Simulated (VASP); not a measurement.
**PrO under changes of volume**

One of the cells (16.702 Å³/atom); the others are scaled copies at fixed shape and fractional positions:

```
Pr O
1.0
     0.00000    2.55618    2.55618
     2.55618    0.00000    2.55618
     2.55618    2.55618    0.00000
Pr O
1 1
Cartesian
  0.0000 0.0000 0.0000
  2.5562 2.5562 2.5562
```

The cell comes from a database or a generator and needn't be the stable form of this composition.

* Program: VASP 6.6.1
* Functional: PBE
* Potentials or basis: VASP PAW PBE potentials, release 64 (Pr, O)
* Cutoff: 520 eV
* k mesh: 9 × 9 × 9
* Occupations: fermi-dirac, width 0.05 eV
* Spin: collinear spin, ferromagnetic start
* Starting moments: [2.0, 0.0] μB

| volume (Å³/atom) | energy over the lowest point (meV/atom) | pressure (GPa) | moment (μB per cell) |
| --- | --- | --- | --- |
| 15.392 | 2.05 | 2.4 | 2.29 |
| 15.720 | 0.00 | -0.1 | 2.33 |
| 16.047 | 2.68 | -2.3 | 2.38 |
| 16.702 | 19.53 | -6.0 | 2.48 |
| 17.030 | ? | ? | ? |
| 17.357 | 49.44 | -8.9 | 2.54 |

What does the run at 17.030 Å³/atom give?

Energy over the lowest point 33.00 meV/atom; pressure -7.5 GPa; moment 2.51 μB per cell.

Worked out: A Birch-Murnaghan fit of order 3 (a polynomial in V^(-2/3)) to the other rows has its minimum at 15.69 Å³/atom with B0 = V·E''(V) = 108 GPa and B' = 4.5. It gives 33.08 meV/atom at 17.030 Å³/atom, against the run's 33.00, and -dE/dV = -7.3 GPa, against -7.5. A parabola through the other rows of the moment, of slope 0.11 μB per Å³/atom there, gives 2.51 μB, against the run's 2.51.

Energies are extrapolated to zero smearing.

Caveats: the magnetic or orbital state may not be the lowest; without U or exact exchange the f levels are misplaced, which can close gaps and shift moments and volumes.

Timing: 6 timed runs behind this (PBE equation of state; inputs of 2 atoms) took 82 s to 2.8 min of wall time each (median 1.9 min), on one MPI rank of Intel Xeon Platinum 8488C (Sapphire Rapids). Launch command: `mpirun -np 1 vasp_std > vasp.out`. The hosts were shared with other jobs, which can slow a run.
